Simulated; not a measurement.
# Cd3Ge under changes of volume

One of the cells (22.405 Å³/atom); the others are scaled copies at fixed shape and fractional positions:

```
Cd Ge
1.0
    -2.21035    2.21035    4.58588
     2.21035   -2.21035    4.58588
     2.21035    2.21035   -4.58588
Cd Ge
3 1
Direct
  0.50000 0.50000 0.00000
  0.25000 0.75000 0.50000
  0.75000 0.25000 0.50000
  0.00000 0.00000 0.00000
```

The cell comes from a database or a generator and needn't be the stable form of this composition.

* Program: an electronic-structure code
* Functional: PBE
* Potentials or basis: built-in PAW
* Cutoff: 420 eV (not typed: the program's choice for these potentials)
* k mesh: 9 × 9 × 9
* Occupations: fermi-dirac, width 0.05 eV
* Spin: no spin polarisation

| volume (Å³/atom) | energy over the lowest point (meV/atom) | pressure (GPa) |
| --- | --- | --- |
| 21.061 | 8.39 | 2.8 |
| 21.509 | 2.49 | 1.5 |
| 21.957 | 0.00 | 0.3 |
| 22.405 | 0.55 | -0.7 |
| 22.853 | ? | ? |
| 23.301 | 9.37 | -2.4 |
| 23.749 | 17.04 | -3.1 |

Question: What does the run at 22.853 Å³/atom give?

Answer: Energy over the lowest point 3.78 meV/atom; pressure -1.6 GPa.

Worked out: A Birch-Murnaghan fit of order 3 (a polynomial in V^(-2/3)) to the other rows has its minimum at 22.09 Å³/atom with B0 = V·E''(V) = 51 GPa and B' = 5.1 at fixed shape and positions, which overstates the stiffness. It gives 3.78 meV/atom at 22.853 Å³/atom, against the run's 3.78, and -dE/dV = -1.6 GPa, against -1.6.

Energies are extrapolated to zero smearing.

Timing: 7 timed runs behind this (PBE single point; inputs of 4 atoms) needed 6.1 to 9.9 s of wall time each (median 7.3 s), on 2 threads of Intel Xeon at 2.8 GHz (Skylake/Cascade Lake). Launch command: `dft run input.yaml --threads 2 --pin off --max-ram 5120MiB --backend cpu --events-out ev --progress --plain --runs-dir out`. The hosts were shared, so the times are rough. The program was a development build.
